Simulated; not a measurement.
All numbers below come from DFT PBE, scalar-relativistic, plane waves, PAW. All cells share a 420 eV cutoff and Γ-centred k meshes spaced at most about 0.3 Å⁻¹ (about 0.25 or finer for metals, 2π included). Cells run with spin keep no moment; the others have no spin polarisation.

These are static total energies at zero pressure.

Question: Which of these relaxed structures of Cr₃B₄ is the lowest in energy?
1.

```
Cr B
1.0
     1.47449    0.85130    7.68699
    -1.47449    0.85130    7.68699
     0.00000   -1.70259    7.68699
Cr B
3 4
Cartesian
  0.0000 0.0000 2.8221
  0.0000 0.0000 20.2389
  0.0000 0.0000 0.0000
  0.0000 0.0000 9.1696
  0.0000 0.0000 16.8750
  0.0000 0.0000 13.8913
  0.0000 0.0000 6.1860
```

2.

```
Cr B
1.0
    -1.45928    1.46904    6.50950
     1.45928   -1.46904    6.50950
     1.45928    1.46904   -6.50950
Cr B
3 4
Direct
  0.81418 0.81418 0.00000
  0.18582 0.18582 0.00000
  0.50000 0.00000 0.50000
  0.64002 0.64002 0.00000
  0.35998 0.35998 0.00000
  0.06641 0.56641 0.50000
  0.93359 0.43359 0.50000
```

Answer: 2. The other, cell 1, lies 118 meV/atom higher. Forms: cell 2 Immm; cell 1 R-3m. Counting B atoms around Cr (those within 1.25 times the shortest such distance or 1.15 times the sum of covalent radii; a slash parts the counts of unlike sites): cell 2 has Cr 7/12; cell 1 has Cr 6/12. Cell 2 holds B–B chains (shortest 1.73 Å); cell 1 holds B–B nets (shortest 1.70 Å). Origin: cell 1, invented; cell 2, reached from a cell as deposited in COD.

A magnetic state wasn't ruled out in cells without spin, among them Immm. Cells relaxed within their symmetry can be saddle points. Some structure types and database cells were kept out of the candidates from the start, so a known form may be missing.
